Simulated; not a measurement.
InCuSnS₄: ³³S NMR of the central transition

Cell: a computed structure from the Materials Project (it need not be an observed phase), taken as it stands.

```
In Cu Sn S
1.0
    -3.74760    3.74830    5.28048
     3.74760   -3.74830    5.28048
     3.74760    3.74830   -5.28048
In Cu Sn S
2 2 2 8
Direct
  0.00000 0.50000 0.50000
  0.50000 0.50000 0.00000
  0.12840 0.87840 0.25000
  0.87160 0.12160 0.75000
  0.50000 0.00000 0.00000
  0.50000 0.50000 0.50000
  0.25301 0.24841 0.00460
  0.74380 0.24841 0.49540
  0.74397 0.74004 0.49606
  0.74397 0.24791 0.00394
  0.74699 0.75159 0.99540
  0.25620 0.75159 0.50460
  0.25603 0.25996 0.50394
  0.25603 0.75209 0.99606
```

Atoms are numbered from 1 in the order listed; like atoms form one site, named after its first atom.

All values are calculated (DFT, r2SCAN, plane waves and PAW, scalar-relativistic, 500 eV cutoff, Γ-centred 5×5×5 k-points, Fermi–Dirac smearing 0.02 eV), not measured.

³³S has I = 3/2 and Q = -69.40 mb (Pyykkö 2018); at 18.8 T its Larmor frequency is ν₀ = 61.5 MHz. Only the quadrupole interaction is simulated: positions count from each site's isotropic chemical shift, and shift anisotropy, dipolar and J coupling are left out.

(1) What does the ³³S spectrum (static powder) show for each site?

## Answers

(1) 

| site | first shell | C_Q (MHz) | η | P_Q (MHz) | δ_QIS (ppm) | breadth (kHz) |
| --- | --- | --- | --- | --- | --- | --- |
| S7 | 1 Cu at 2.33 Å, 2 Sn at 2.63 Å, 1 In at 2.66 Å | 7.75 | 0.16 | 7.78 | -400 | 145 |
| S9 | 1 Cu at 2.33 Å, 1 Sn at 2.58 Å, 2 In at 2.63 Å | -8.77 | 0.38 | 8.98 | -533 | 219 |

δ_QIS = −(ν_Q²/30ν₀²)[I(I+1) − 3/4](1 + η²/3) × 10⁶ ppm with ν_Q = 3|C_Q|/[2I(2I−1)]; it falls as 1/B₀² in ppm, and the breadth as 1/B₀ in kHz.

Without spin–orbit coupling (the program notes it for In and Sn) the gradients can shift by some per cent, and by up to a factor of two, as the program warns.

Hardware: 1 thread of AMD EPYC 7R13 Processor (Zen 3) (x86_64; 4 cores open to the job, memory cap 2.5 GiB, no GPU), a shared host with a load of 0.9 a core. Wall time 2.5 min, CPU time 2.5 min, peak memory 1.9 GiB.
